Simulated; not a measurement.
## One structure, 3 elements: TiSi, ZrSi, HfSi

Plane-wave DFT with scalar-relativistic PAW potentials, cutoff 500 eV, Γ-centred meshes chosen by cell and gap, Gaussian smearing with energies taken to zero width. Every cell was relaxed (cell and atoms) in a run of its own, within the symmetry of its start. Functional: r2SCAN.

All members share space group Pnma and the same sites; only the element on one set of sites changes (Ti, Zr, Hf). Members needn't be the stable form of their composition. Energies over the elements, where given, are against the elements' standard states in the same functional (H₂, N₂, O₂ and halogens uncorrected, Hg as a solid). The first member:

Space group Pnma (No. 62). a = 6.502 Å, b = 3.635 Å, c = 4.988 Å, α = 90.00°, β = 90.00°, γ = 90.00°
| atom | site | symmetry | x | y | z |
| --- | --- | --- | --- | --- | --- |
| Ti | 4c | .m. | 0.6760 | 0.2500 | 0.3714 |
| Si | 4c | .m. | 0.5439 | 0.2500 | 0.8553 |

How do size, gap and binding change down the group?

| compound | V (Å³/atom) | a (Å) | b (Å) | c (Å) | energy over elements (eV/atom) |
| --- | --- | --- | --- | --- | --- |
| TiSi | 14.74 | 6.502 | 3.635 | 4.988 | -0.804 |
| ZrSi | 17.66 | 7.003 | 3.795 | 5.316 | -0.987 |
| HfSi | 16.92 | 6.863 | 3.775 | 5.225 | -0.858 |

Over the series the volume has no steady trend down the group (least for Ti); all are metallic on the mesh; binding against the elements is strongest for Zr. Hf is no larger than Zr here (16.92 against 17.66 Å³/atom), as one expects from the lanthanide contraction and relativistic shrinking of 6s.

Spin-orbit coupling is left out, which matters for the bands of heavy elements.

Run times: 7 timed runs behind this (inputs of 2 to 8 atoms) needed 3 s to 5.9 min of wall time each (median 43 s), on 1 to 8 threads of various AMD EPYC and Arm Neoverse processors (where recorded). Launch command of the longest: `dft run input.yaml --threads 2 --pin off --max-ram 5120MiB --backend cpu --events-out ev --progress --plain --runs-dir out`. Some hosts were shared, so the times are rough. The program was a development build.
